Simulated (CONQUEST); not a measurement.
Crystal: KNbO3.

```
Nb K O
1.0
     4.02918    0.00000    0.00000
     0.00000    4.02918    0.00000
     0.00000    0.00000    4.02918
Nb K O
1 1 3
Direct
  0.51247 0.49171 0.50158
  0.99458 0.00732 0.99452
  0.00112 0.49923 0.49539
  0.50695 0.00003 0.51463
  0.50330 0.50186 0.00011
```

The cell comes from a database or a generator and needn't be the stable form of this composition.

The cell isn't the ideal one: atoms moved at random, drawn with an rms of 0.05 Å.

Base run:

* Program: CONQUEST 1.3
* Functional: PBE
* Potentials or basis: PseudoDojo NC PBE, DZP, multi-site functions of range 5 bohr, grid cutoff 150 Ha
* k mesh: 7 × 7 × 7
* Occupations: fermi-dirac, width 0.05 eV
* Spin: no spin polarisation

Its results: band gap on the k mesh 1.83 eV, indirect (least direct gap 2.07 eV); pressure 5.9 GPa; largest force 0.421 eV/Å.

The run is repeated on the same cell with these changes: potentials or basis from PseudoDojo NC PBE, DZP, multi-site functions of range 5 bohr, grid cutoff 150 Ha to PseudoDojo NC PBE, DZP, multi-site functions of range 6.5 bohr, grid cutoff 150 Ha. What comes out?

Band gap on the k mesh 1.43 eV, indirect (least direct gap 1.91 eV); pressure 4.0 GPa; largest force 0.310 eV/Å.

Caveats: multi-site functions contract the basis, which raises the energy a little and makes forces and stress less exact; an odd mesh through Γ misses points on the zone boundary, where band edges often lie; the basis of atomic orbitals isn't converged, which shifts pressures, moduli and gaps.

Run times: of two timed runs behind this (PBE single point), the shorter took 3.7 min of wall time and the longer 3.9 min, on one thread of Intel Xeon Platinum 8488C (Sapphire Rapids). Launch command: `OMP_NUM_THREADS=1 Conquest`. The hosts were shared, so the times are rough.
